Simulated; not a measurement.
NMR crystallography of Li2O with Cl replacing O: given against relaxed positions

Start: a supercell of Li2O (antifluorite type, Fm-3m) built from a refined structure from the COD, with all atoms left at the host's positions.

Space group Fm-3m (No. 225); a = 9.2200 Å.

```
site  Wyckoff  site symmetry       x       y       z
 Li1      32f            .3m  0.1250  0.1250  0.1250
 Li4      32f            .3m  0.6250  0.3750  0.3750
  Cl       4a           m-3m  0.0000  0.0000  0.0000
 O18      24d           m.mm  0.2500  0.2500  0.0000
 O24       4b           m-3m  0.5000  0.5000  0.5000
```

One atom of each set is listed; the run and its k-mesh use a cell of 24 atoms with edges of 6.52, 6.52, 6.52 Å.

Computed with an electronic-structure code: DFT, PBE, plane waves and PAW, scalar-relativistic, 420 eV cutoff, Γ-centred 4×4×4 k-points, Fermi–Dirac smearing 0.01 eV, cell charge +1.

The largest force at the start is 3.0 eV/Å. Relaxing the ions at fixed cell moves them by 0.228 Å at most (atom 1, Li) and 0.137 Å rms.

| site | moved (Å) | first shell before | first shell after | V_zz before (10²¹ V/m²) | η before |
| --- | --- | --- | --- | --- | --- |
| Li1 | 0.228 | 1 Cl at 2.00 Å, 3 O at 2.00 Å | 3 O at 1.93 Å, 1 Cl at 2.22 Å; also 3 Li at 2.22 Å | 0.34 | 0.00 |
| Li4 | 0.065 | 4 O at 2.00 Å | 4 O at 1.93–2.02 Å; also 6 Li at 2.22–2.23 Å | -0.035 | 0.00 |
| Cl | 0.000 | 8 Li at 2.00 Å | 8 Li at 2.22 Å | 0.00 | – |
| O18 | 0.000 | 8 Li at 2.00 Å | 8 Li at 1.93–2.02 Å | 1.92 | 0.12 |

(1) How do the gradients change?

## Answers

(1) 

```tsv
site	V_zz after	η after	change of V_zz
Li1	0.34	0.00	0.00
Li4	-0.016	0.00	+0.02
Cl	0.00	–	0.00
O18	-1.24	0.52	-3.16
```

The largest change of V_zz is on O18, from 1.92 to -1.24. Where |V_zz| stays above 0.1, η moves most on O18, from 0.12 to 0.52. V_zz changes sign on O18 (same axis). Other sites without a gradient aren't listed.

The defect repeats with the cell of 24 atoms, so it feels its images: sites between two images don't show the values beside a lone defect, and zeros or small values of η there can come from the images' arrangement. A uniform background compensates the cell's charge. With these PAW files V_zz is typically within 2 to 3 % of all-electron values, but misses above 10 % occur on Li.
Before: The cell keeps the host's lattice, where the PBE pressure is 18 GPa (in a charged cell this depends on the convention for the mean potential). The neighbours have not yet relaxed around the defect (largest force 3.0 eV/Å), so the values at and beside it are those of a strained start, not of the defect in a real crystal.
After: The relaxation keeps the site symmetry m-3m of the start, so the impurity can't leave its site; a start off the site could end lower. The cell keeps the host's lattice, where the PBE pressure is 16 GPa (in a charged cell this depends on the convention for the mean potential).

Of two timed runs behind this (inputs of 24 atoms), the shorter took 8.6 s of wall time and the longer 23 s, on one thread of Intel Xeon 6975P-C (Granite Rapids). Launch command: `dft run input.yaml --threads 1 --pin off --max-ram 3072MiB --backend cpu --events-out ev --progress --plain --runs-dir out`. The machines were shared, so the times are rough. The program was a development build.
